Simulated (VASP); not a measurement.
# LiF: 2 changes to a working input (forces in the RPA)

LiF, P1 (no. 1), 2 atoms in the cell. PBE, RPA forces; PAW potentials F_GW, Li_sv_GW (PBE set).

This input works:

INCAR.step1:
```
  ISMEAR = 0
  SIGMA = 0.05
  EDIFF = 1E-8
  PREC = Accurate
  LASPH = T
  LREAL = F
  LCHARG = F
  ENCUT = 550
  GGA = PE
  LWAVE = T
  ALGO = Normal
```

INCAR.step2:
```
  ISMEAR = 0
  SIGMA = 0.05
  EDIFF = 1E-8
  PREC = Accurate
  LASPH = T
  LREAL = F
  LCHARG = F
  ENCUT = 550
  GGA = PE
  ALGO = RPAR
  LRPAFORCE = T
  LFOCKSTD = T
  NOMEGA = 10
  ISIF = 0
  LOPTICS = T
  PRECFOCK = Normal
  LWAVE = F
  MAXMEM = 3500
```

KPOINTS:
```
Automatic mesh
0
Gamma
  2 2 2
  0 0 0
```

POSCAR:
```
LiF
1.0
    0.0000000000      2.0140000000      2.0140000000
    2.0140000000      0.0000000000      2.0140000000
    2.0140000000      2.0140000000      0.0000000000
F Li
1 1
Direct
    0.5464320000      0.5037010000      0.4703970000
    0.0133940000     -0.0186810000      0.0305830000
```

Commands (each step's output is kept before the next begins):
```
cat potpaw_PBE.64/F_GW/POTCAR potpaw_PBE.64/Li_sv_GW/POTCAR > POTCAR
cp INCAR.step1 INCAR
mpirun -np 8 vasp_std > vasp.out
cp INCAR.step2 INCAR
mpirun -np 8 vasp_std > vasp.out
```

Change A:

```
(step 2)
- ISIF = 0
+ ISIF = 2
```

Change B:

```
(all steps)
- EDIFF = 1e-08
+ EDIFF = 0.001
```

How does each of the changed runs end?

## Answer

- A: The run ends normally, and stays near the working input's results: RPA forces within 0.02 eV/Å.
- B: The run ends normally, and stays near the working input's results: RPA forces within 0.02 eV/Å.

Run times: 4 timed runs behind this (inputs of 2 atoms) needed 81 s to 34 min of wall time each, on 8 MPI ranks of AMD EPYC 9R45 (Zen 5). Of these: PBE relaxation, 34 min. The hosts were shared with other jobs, which can slow a run.
